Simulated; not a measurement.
Here is a calculation.

The input input:

```
crystal:
  lattice:
    - [3.8004703723, 0.0, 0.0]
    - [-1.9002351861, 3.2913038887, 0.0]
    - [0.0, 0.0, 7.0790864]
  atoms:
    - { symbol: Te, position: [0.6666666667, 0.3333333333, 0.2265916] }
    - { symbol: Te, position: [0.3333333333, 0.6666666667, 0.7734084] }
    - { symbol: Si, position: [0.0, 0.0, 0.0] }
hamiltonian:
  xc: hse06
  pseudopotentials: { kind: paw }
kpoints:
  mp_grid: { grid: [4, 4, 2] }
  band_path:
    path:
      - [[0.0, 0.0, 0.0], [0.5, 0.0, 0.0], [0.3333333333, 0.3333333333, 0.0], [0.0, 0.0, 0.0], [0.0, 0.0, 0.5], [0.5, 0.0, 0.5], [0.3333333333, 0.3333333333, 0.5], [0.0, 0.0, 0.5]]
      - [[0.5, 0.0, 0.5], [0.5, 0.0, 0.0]]
      - [[0.3333333333, 0.3333333333, 0.0], [0.3333333333, 0.3333333333, 0.5]]
    npoints: 4
scf:
  occupations: { method: fermi_dirac, width: 0.05 }
  n_extra_bands: 7
output:
  forces: true
  stress: true
  eigenvalues: true
  fatbands: false
```

Task: Predict the pressure.

Result: -0.7 GPa.

Task: What does it give for the largest force?

Result: 0.237 eV/Å.

Task: What does it give for the band gap on the k mesh?

Result: None (metal or under the smearing width).

Stress tensor (GPa, compression positive):
```
-0.28  0.00  0.00
 0.00 -0.28  0.00
 0.00  0.00 -1.45
```

Caveat: the k mesh is coarse (spacing up to 0.48 Å⁻¹), so the values aren't converged, least of all with exact exchange; spin-orbit coupling is left out, which moves the levels of the heavy elements; this functional lacks dispersion, which binds the layers, so the pressure and a relaxed spacing across them are unreliable; the PAW data sets come from PBE, with cores solved anew for the run's functional, which leaves a small shift of forces and pressure; the thresholds are loose for stress.

Timing: the HSE06 band structure behind this (3 atoms in its input) needed 27 s on one NVIDIA H100 GPU, with 2 threads of AMD EPYC 7R13 (Zen 3). The host was shared, so the time is rough. The program was a development build.
